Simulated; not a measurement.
WC:

```
W C
1.0
     0.00000    2.19268    2.19268
     2.19268    0.00000    2.19268
     2.19268    2.19268    0.00000
W C
1 1
Direct
  0.00000 0.00000 0.00000
  0.50000 0.50000 0.50000
```

Measurements of this composition are mostly on another form, of space group No. 187.

Base run:

- Program: an electronic-structure code
- Functional: r2SCAN
- Potentials or basis: all-electron LAPW, scalar-relativistic
- Cutoff: 336 eV (chosen from the basis error)
- Basis error allowed: 0.001 eV/atom
- k mesh: 10 × 10 × 10
- Occupations: fermi-dirac, width 0.05 eV
- Spin: no spin polarisation

Its results: pressure -5.3 GPa.

Problem. The run is repeated on the same cell with these changes: functional from r2SCAN to PBEsol. What comes out?

Solution. Pressure -10.2 GPa.

Time and hardware: of two timed runs behind this (inputs of 2 atoms), the shorter took 16 s of wall time and the longer 21 s, on one thread of Arm Neoverse V2. The hosts were shared with other jobs. The program was a development build.
